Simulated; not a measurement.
# In2Te3 (Imm2): reference runs

Aim: a first look at In2Te3 with PBE, on the cell as given and on a disturbed one, then over a range of volumes.

Program: an electronic-structure code. These are calculated values, not measurements. Logs are shortened: lines on timing, memory, paths and dates and some standing lists are left out, and cuts for length are marked.

**1. Starting point**

The structure is orthorhombic, space group Imm2 (No. 44). Conventional cell: a = 4.474 Å, b = 13.414 Å, c = 6.449 Å, α = 90.00°, β = 90.00°, γ = 90.00°. Te (site symmetry m) has 3 In at 2.86 to 2.89 Å as nearest neighbours. Te (site symmetry mm2) has 2 In at 2.76 Å as nearest neighbours. In (site symmetry m) is surrounded by 4 Te at 2.76 to 2.89 Å.

The cell is a database's computed one.

**2. Single point, PBE**

input.yaml reads:

```yaml
crystal:
  lattice:
    - [-2.2370915, 6.706784095, 3.2243583125]
    - [2.2370915, -6.706784095, 3.2243583125]
    - [2.2370915, 6.706784095, -3.2243583125]
  atoms:
    - { symbol: Te, position: [0.370984, 0.0234335, 0.3475505] }
    - { symbol: Te, position: [0.9731835, 0.9731835, 0.0] }
    - { symbol: Te, position: [0.675883, 0.0234335, 0.6524495] }
    - { symbol: In, position: [0.078747, 0.240054, 0.838693] }
    - { symbol: In, position: [0.401361, 0.240054, 0.161307] }
hamiltonian:
  xc: pbe
  pseudopotentials: { kind: paw }
kpoints:
  mp_grid: { grid: [7, 7, 7] }
scf:
  occupations: { method: fermi_dirac, width: 0.05 }
output:
  forces: true
  stress: true
  eigenvalues: true
```

Potentials or basis: built-in PAW.

The run is started by

```bash
$ dft run input.yaml --threads 2 --pin off --max-ram 5120MiB --backend cpu --events-out ev --progress --plain --runs-dir out
```

The log of the run:

```text
Warning: RAYON_NUM_THREADS=2 ignored (pool sized by the plan → 2); use --threads N
basis.fft_grid_basis auto: the FFT boxes are laid along the combinations [[1, 1, 0], [0, 1, 1], [0, 0, 1]] of the cell's own vectors, 6.449, 4.474 and 7.771 Å long. The dense box has 45×30×54 points. Along the cell's own vectors, as sized, it would have 54×54×54, 2.16 times as many. Of the 4 symmetry operations that the crystal satisfies within crystal.symmetry.tolerance (time reversal apart; of a slab, those that keep its plane) the dense box along the cell's own vectors carries 4, and the one as laid loses 3 of those. basis.fft_grid_basis: typed keeps the cell's own vectors: state it where this run's energies or levels are differenced outside the engine with another run's, or held beside a run that keeps those vectors.
Engine: dft, aarch64-unknown-linux-gnu
Pseudopotentials: kind: paw
Pseudopotential: Te, paw, valence charge 16, recommended cutoff 420 eV (normal), Te.paw
Pseudopotential: In, paw, valence charge 13, recommended cutoff 420 eV (normal), In.paw
Functional definition: PBE
  parameter kappa = 0.804
  parameter beta = 0.06672455060314922
  exchange = pbe_x(kappa = kappa, mu = beta*pi^2/3)
  correlation = pbe_c(beta = beta)
Crystal: 5 atoms, lattice volume = 193.509 Å³
Basis set: ecut = 420 eV, 3759 PW (Γ), FFT grids on a1+a2, a2+a3, a3, exchange–correlation on 90×60×108 points (8 copies of the dense FFT grid, shifted against one another)
Bands: 45, of which v1, the nominal top of the filled ones, is band 37 counted from 1 (36 counted from 0)
Symmetry: 4 space group operations
Space group: Imm2 (ITA 44), of the structure as read, at distance tolerance 5.8e-5 Å
k-points: 64 of 343 (time reversal used)
Non-local potential: Te, projectors of the file, l = 0: 2, l = 1: 2, l = 2: 2, l = 3: 2
Non-local potential: In, projectors of the file, l = 0: 2, l = 1: 2, l = 2: 2, l = 3: 2
PAW form: soft (Blöchl's): semilocal exchange-correlation on the pseudo side does not see the compensation charge
PAW one-centre angular grid: Te, 590 points (default); XC on 64 Gauss nodes
PAW one-centre angular grid: In, 590 points (default); XC on 64 Gauss nodes
Initial density: superposition of atomic densities (neutral atoms: chi_scale 0, normalization atom), corrected by the library's trained network
Initial wavefunctions: pseudopotential atomic-orbital guess
Functional: x = pbe(κ = 0.804, μ = 0.2195149727645171), c = pbe(β = 0.06672455060314922)
SCF iter   1: F=—  HF=-32137.122004 eV  |F-HF|=—  |Δ(HF+E_count)|=         —  Δρ=1.33e-3  dr2=1.27e-2  ethr=1.77e-3  ⟨swp⟩=7.6  Hψ=11836  notcnv=0  defer=24
preconditioner: auto → Resta (q_TF=auto, 2.324 Å⁻¹)  ε∞=2.9  [insulator: Δε(μ)=0.217 eV  Ē_g=12.687 eV  σ=0.050 eV  W_gap=0.70  n_scr=38 (ndim 8)  ℏωp=17.7 eV  f_vac=0.099  D(μ)=0.05/eV (n_scr^D=0)  ε∞_Penn≈2.9]
SCF iter   2: F=—  HF=-32137.115899 eV  |F-HF|=—  |Δ(HF+E_count)|=   6.11e-3  Δρ=6.51e-4  dr2=1.39e-3  ethr=1.71e-5  ⟨swp⟩=2.1  Hψ=5307  notcnv=0  defer=81
SCF iter   3: F=—  HF=-32137.115808 eV  |F-HF|=—  |Δ(HF+E_count)|=   9.11e-5  Δρ=2.55e-4  dr2=2.12e-4  ethr=1.87e-6  ⟨swp⟩=2.8  Hψ=4336  notcnv=0  defer=31
automatic band count: iteration 3 solves 44 bands in place of 45: the levels show a gap, and the empty bands left out lie too high to hold charge; the band table lists the bands solved (type scf.n_extra_bands for more)
SCF iter   4: F=—  HF=-32137.115867 eV  |F-HF|=—  |Δ(HF+E_count)|=   5.96e-5  Δρ=8.06e-5  dr2=2.35e-5  ethr=2.86e-7  ⟨swp⟩=6.7  Hψ=7010  notcnv=0  defer=112
automatic band count: iteration 4 solves 45 bands in place of 44: the levels no longer show a gap clear of their residuals, so the SCF keeps every band
SCF iter   5: F=—  HF=-32137.115866 eV  |F-HF|=—  |Δ(HF+E_count)|=   1.66e-6  Δρ=2.22e-5  dr2=1.45e-6  ethr=3.17e-8  ⟨swp⟩=2.0  Hψ=4162  notcnv=0  defer=112
SCF iter   6: F=—  HF=-32137.115868 eV  |F-HF|=—  |Δ(HF+E_count)|=   1.71e-6  Δρ=8.56e-6  dr2=2.17e-7  ethr=1.96e-9  ⟨swp⟩=2.0  Hψ=4181  notcnv=0  defer=112
SCF iter   7: F=-32137.115868 eV  HF=-32137.115868 eV  |F-HF|=1.35e-8  |Δ(HF+E_count)|=   8.33e-8  Δρ=1.92e-6  dr2=9.55e-9  ethr=1.35e-10  ⟨swp⟩=11.5  Hψ=13341  notcnv=0
SCF 1 converged in 7 iterations: F = -32137.115868 eV  dr2 = 9.55e-9
SCF converged after 7 iterations
Free energy (F): -32137.115868 eV
Harris-Foulkes:  -32137.115868 eV  (|F-HF|=1.35e-8)
Internal energy: -32137.114955 eV  (E = F + TS)
E sigma→0 (E₀):  -32137.115411 eV
Entropy (-TS):   -0.000913 eV (-0.183 meV/atom)
Fermi energy:    6.455754 eV
--- Per-component energies (eV) ---
  E_band       = -1045.439849
  E_kinetic    = 1023.936516
  E_local      = -7385.167567  (includes V_loc(G=0)·N_el)
  E_nonlocal   = -195.712773
  E_hartree    = 3883.806442
  E_xc         = -800.884602
  E_vxc        = -507.417487  (∫ρ·V_xc dr)
  E_paw        = -22298.085613  (= ΣΔE_a)
  E_vpaw       = -1748.692592  (= ΣTr[D̂ρ^β])
  E_aug_tail   = -0.000518  (compensation charges beyond the density's cutoff)
  E_ewald      = -6365.006841
  E_smearing   = -0.000913  (= −TS)
  E_closure    = 0.000000  (closes the sum)
  Σ components = -32137.115868   (vs F -32137.115868, Δ=0.00e0)
--- Forces (eV/Å), atoms counted from 1 ---
  atom   1  Te     0.00000000     0.03199738     0.03796021
  atom   2  Te     0.00000000     0.00000000    -0.06014156
  atom   3  Te     0.00000000    -0.03199738     0.03796021
  atom   4  In     0.00000000     0.01590468    -0.00789284
  atom   5  In     0.00000000    -0.01590468    -0.00789284
  max |Σ_I F_I| component: 6.83e-6 eV/Å
--- Stress (GPa, compression-positive) ---
       -0.050598       0.000000       0.000000
        0.000000       0.083809       0.000000
        0.000000       0.000000       0.039343
  P = ⅓ Tr σ = 0.0242 GPa (0.242 kbar)
--- Band table (eV; the first three rows and the last of 64) ---
  k-point 0: bands = ["-30.5578", "-30.5578", "-30.5576", "-30.5575", "-30.4945", "-30.4937", "-30.4830", "-30.4828", "-30.4655", "-30.4653", "-29.9632", "-29.9570", "-29.7956", "-29.7550", "-29.7201", "-8.6536", "-8.6518", "-8.5864", "-8.5819", "-8.5814", "-8.5660", "-8.5307", "-8.5271", "-8.5064", "-8.5062", "-5.5318", "-4.5331", "-3.9114", "0.3355", "1.8458", "2.6352", "3.0964", "4.0665", "4.5945", "5.5657", "5.5689", "6.2585", "6.4543", "8.0140", "9.1295", "9.7835", "9.8086", "9.9289", "11.3054", "11.3068"]
  k-point 1: bands = ["-30.5578", "-30.5577", "-30.5576", "-30.5575", "-30.4945", "-30.4937", "-30.4830", "-30.4828", "-30.4655", "-30.4652", "-29.9632", "-29.9569", "-29.7956", "-29.7550", "-29.7200", "-8.6564", "-8.6520", "-8.5956", "-8.5789", "-8.5779", "-8.5662", "-8.5303", "-8.5262", "-8.5090", "-8.5065", "-5.4223", "-4.4955", "-3.9108", "0.3383", "1.7708", "2.7565", "3.2175", "3.6362", "4.0774", "5.3145", "5.3712", "5.7331", "7.2414", "8.4980", "9.3348", "9.7046", "9.8161", "9.9870", "10.6564", "11.1902"]
  k-point 2: bands = ["-30.5577", "-30.5576", "-30.5575", "-30.5573", "-30.4945", "-30.4937", "-30.4831", "-30.4829", "-30.4654", "-30.4650", "-29.9632", "-29.9569", "-29.7957", "-29.7551", "-29.7197", "-8.6627", "-8.6564", "-8.6128", "-8.5740", "-8.5733", "-8.5613", "-8.5287", "-8.5252", "-8.5124", "-8.5081", "-5.1260", "-4.4247", "-3.9343", "0.3202", "1.4088", "3.0148", "3.1387", "3.4717", "3.7261", "4.6932", "4.8690", "5.2772", "7.7055", "8.2619", "8.9114", "9.2187", "10.1890", "10.5459", "10.9399", "11.3197"]
  k-point 63: bands = ["-30.5579", "-30.5576", "-30.5575", "-30.5575", "-30.4946", "-30.4936", "-30.4830", "-30.4828", "-30.4656", "-30.4650", "-29.9632", "-29.9570", "-29.7956", "-29.7550", "-29.7200", "-8.6652", "-8.6424", "-8.6087", "-8.5721", "-8.5702", "-8.5692", "-8.5347", "-8.5211", "-8.5133", "-8.5020", "-5.1627", "-4.7635", "-4.0545", "0.6172", "1.6336", "3.3792", "3.6222", "3.8305", "4.2736", "4.5657", "4.5666", "5.9579", "7.3359", "7.7162", "8.5927", "9.0324", "9.3298", "10.7920", "11.2051", "11.5858"]
```

Run time: 38 s. Hardware: 2 threads of Arm Neoverse N1, shared host; peak memory 0.67 GiB.

Results:

| Quantity | Value |
| --- | --- |
| Free energy | -32137.1159 eV |
| Pressure | 0.0 GPa |
| Largest force | 0.060 eV/Å |
| Band gap on the k mesh | 0.13 eV, indirect (least direct gap 0.20 eV) |

Forces in eV/Å, atoms in the order of the input:
```
Te   0.000  0.032  0.038
Te   0.000  0.000 -0.060
Te   0.000 -0.032  0.038
In   0.000  0.016 -0.008
In   0.000 -0.016 -0.008
```

Caveat: odd divisions of the mesh miss points on the zone boundary, where band edges often lie, so the gap on the mesh can be too wide; spin-orbit coupling is left out, which moves the levels of the heavy elements. A k mesh can miss the band edges.

**3. Single point, PBE (atoms moved at random, drawn with an rms of 0.05 Å)**

input.yaml reads:

```yaml
crystal:
  lattice:
    - [-2.2370915, 6.706784095, 3.2243583125]
    - [2.2370915, -6.706784095, 3.2243583125]
    - [2.2370915, 6.706784095, -3.2243583125]
  atoms:
    - { symbol: Te, position: [0.385201, 0.040129, 0.357299] }
    - { symbol: Te, position: [0.975211, 0.984605, 0.007461] }
    - { symbol: Te, position: [0.674371, 0.023351, 0.655524] }
    - { symbol: In, position: [0.083006, 0.255256, 0.850298] }
    - { symbol: In, position: [0.397533, 0.227121, 0.152832] }
hamiltonian:
  xc: pbe
  pseudopotentials: { kind: paw }
kpoints:
  mp_grid: { grid: [7, 7, 7] }
scf:
  occupations: { method: fermi_dirac, width: 0.05 }
output:
  forces: true
  stress: true
  eigenvalues: true
```

Potentials or basis: built-in PAW.

The run is started by

```bash
$ dft run input.yaml --threads 2 --pin off --max-ram 5120MiB --backend cpu --events-out ev --progress --plain --runs-dir out
```

The log of the run:

```text
Warning: RAYON_NUM_THREADS=2 ignored (pool sized by the plan → 2); use --threads N
basis.fft_grid_basis auto: the FFT boxes are laid along the combinations [[1, 1, 0], [0, 1, 1], [0, 0, 1]] of the cell's own vectors, 6.449, 4.474 and 7.771 Å long. The dense box has 45×30×54 points. Along the cell's own vectors, as sized, it would have 54×54×54, 2.16 times as many. basis.fft_grid_basis: typed keeps the cell's own vectors: state it where this run's energies or levels are differenced outside the engine with another run's, or held beside a run that keeps those vectors.
[... 6 set-up lines as earlier in the session ...]
[... 52 lines left out ...]
  atom   2  Te    -0.00060752     0.02589914    -0.18208486
  atom   3  Te    -0.13874624     0.00764604     0.10245832
  atom   4  In    -0.06716776    -0.04527487     0.14730951
  atom   5  In     0.16223333     0.07991711     0.09992770
  max |Σ_I F_I| component: 8.85e-6 eV/Å
--- Stress (GPa, compression-positive) ---
       -0.284238      -0.014989      -0.109384
       -0.014989       0.079633      -0.244477
       -0.109384      -0.244477      -0.072200
  P = ⅓ Tr σ = -0.0923 GPa (-0.923 kbar)
--- Band table (eV; the first three rows and the last of 172) ---
  k-point 0: bands = ["-30.5515", "-30.5500", "-30.5278", "-30.5270", "-30.4993", "-30.4869", "-30.4733", "-30.4632", "-30.4456", "-30.4297", "-29.9860", "-29.9796", "-29.8204", "-29.7770", "-29.7438", "-8.6514", "-8.6385", "-8.5785", "-8.5756", "-8.5701", "-8.5544", "-8.5248", "-8.5190", "-8.5007", "-8.4991", "-5.5019", "-4.5008", "-3.9334", "0.3559", "1.7978", "2.6356", "3.0908", "4.1359", "4.6288", "5.5534", "5.5927", "6.2385", "6.4550", "8.0626", "9.1170", "9.7188", "9.8527", "9.9628", "11.2278"]
  k-point 1: bands = ["-30.5515", "-30.5500", "-30.5277", "-30.5270", "-30.4993", "-30.4869", "-30.4732", "-30.4632", "-30.4456", "-30.4296", "-29.9860", "-29.9796", "-29.8204", "-29.7771", "-29.7437", "-8.6514", "-8.6402", "-8.5861", "-8.5751", "-8.5665", "-8.5551", "-8.5241", "-8.5182", "-8.5028", "-8.4996", "-5.3938", "-4.4652", "-3.9331", "0.3611", "1.7389", "2.7604", "3.2065", "3.7039", "4.1153", "5.3267", "5.3752", "5.7001", "7.2330", "8.4998", "9.2902", "9.7376", "9.8708", "9.9732", "10.6158"]
  k-point 2: bands = ["-30.5513", "-30.5501", "-30.5276", "-30.5269", "-30.4993", "-30.4870", "-30.4731", "-30.4632", "-30.4457", "-30.4295", "-29.9860", "-29.9796", "-29.8204", "-29.7771", "-29.7434", "-8.6528", "-8.6456", "-8.6056", "-8.5691", "-8.5618", "-8.5529", "-8.5222", "-8.5170", "-8.5062", "-8.5010", "-5.1008", "-4.3986", "-3.9579", "0.3500", "1.4257", "3.0491", "3.1731", "3.4571", "3.7406", "4.7039", "4.8590", "5.2516", "7.6881", "8.2238", "8.9027", "9.2262", "10.1872", "10.5098", "10.9211"]
  k-point 171: bands = ["-30.5513", "-30.5501", "-30.5276", "-30.5269", "-30.4993", "-30.4870", "-30.4731", "-30.4632", "-30.4457", "-30.4295", "-29.9860", "-29.9796", "-29.8204", "-29.7771", "-29.7434", "-8.6511", "-8.6417", "-8.6094", "-8.5703", "-8.5669", "-8.5532", "-8.5204", "-8.5160", "-8.5060", "-8.5013", "-4.9781", "-4.4816", "-4.0212", "0.4590", "1.1843", "2.8793", "3.0045", "3.7053", "3.9901", "4.5936", "4.9612", "5.6151", "7.3819", "7.8478", "9.1777", "9.7091", "10.2438", "10.5868", "11.1105"]
```

Run time: 93 s. Hardware: 2 threads of Arm Neoverse N1, shared host; peak memory 1.1 GiB.

Results:

```
Free energy            : -32137.1023 eV
Pressure               : -0.1 GPa
Largest force          : 0.207 eV/Å
Band gap on the k mesh : 0.15 eV, indirect (least direct gap 0.22 eV)
```

Forces in eV/Å, atoms in the order of the input:
```
Te   0.044 -0.068 -0.168
Te  -0.001  0.026 -0.182
Te  -0.139  0.008  0.102
In  -0.067 -0.045  0.147
In   0.162  0.080  0.100
```

Stress tensor (GPa, compression positive):
```
-0.28 -0.01 -0.11
-0.01  0.08 -0.24
-0.11 -0.24 -0.07
```

Levels at points of the mesh, in eV from the valence-band top:
| k point | band 33 | band 34 | band 35 | band 36 | band 37 | band 38 | band 39 | band 40 | band 41 | band 42 |
| --- | --- | --- | --- | --- | --- | --- | --- | --- | --- | --- |
| (0.00, 0.00, 0.00) | -2.17 | -1.67 | -0.75 | -0.71 | -0.06 | 0.15 | 1.76 | 2.81 | 3.42 | 3.55 |

Caveat: odd divisions of the mesh miss points on the zone boundary, where band edges often lie, so the gap on the mesh can be too wide; spin-orbit coupling is left out, which moves the levels of the heavy elements. A k mesh can miss the band edges.

(Part 1 of 2 ends here.)
